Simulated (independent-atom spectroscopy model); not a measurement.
Calculated thin-foil intensities (RBEB ionisation, xraylib yields and rates) for an ideal detector. Only a fixed set of main lines is modelled (Kα, Kβ; from Sc Lℓ, Lη, Lα, Lβ1-4,6,15, Lγ1-3; from Gd Mα and Mβ, which are rough), and Siegbahn partners within 80 eV are merged at their weighted mean. Lines under 0.5 % are left out. Conditions: 200 keV beam, spectrum up to 20 keV.

Q: Which composition gives this spectrum?

```tsv
energy (keV)	relative intensity
1.254	72.1
3.188	3.8
3.313	93.3
3.437	1.2
3.590	10.8
3.604	100.0
3.844	43.7
3.915	16.8
3.980	0.78
4.101	12.6
4.349	5.6
4.600	3.4
```

In this model the signal per atom, relative to the largest, is 0.721 for the peak at 1.254, 1.00 for the peak at 3.604, 0.933 for the peak at 3.313.

A. K₂Mg₂Sb₃
B. K₂Mg₂Sb
C. KMgSb
D. KMg₄Sb₃

A: C. Assignments: 1.254 Mg Kα1,2, 3.188 Sb Lℓ, 3.313 K Kα1,2, 3.437 Sb Lη, 3.590 K Kβ1,3, 3.604 Sb Lα1,2, 3.844 Sb Lβ1, 3.915 Sb Lβ3,4, 3.980 Sb Lβ6, 4.101 Sb Lβ2,15, 4.349 Sb Lγ1, 4.600 Sb Lγ2,3. Intensity over signal per atom gives Mg 72.1/0.721 ≈ 100, Sb 100.0/1.00 ≈ 100, K 93.3/0.933 ≈ 100, in the ratio 1 : 1 : 1.
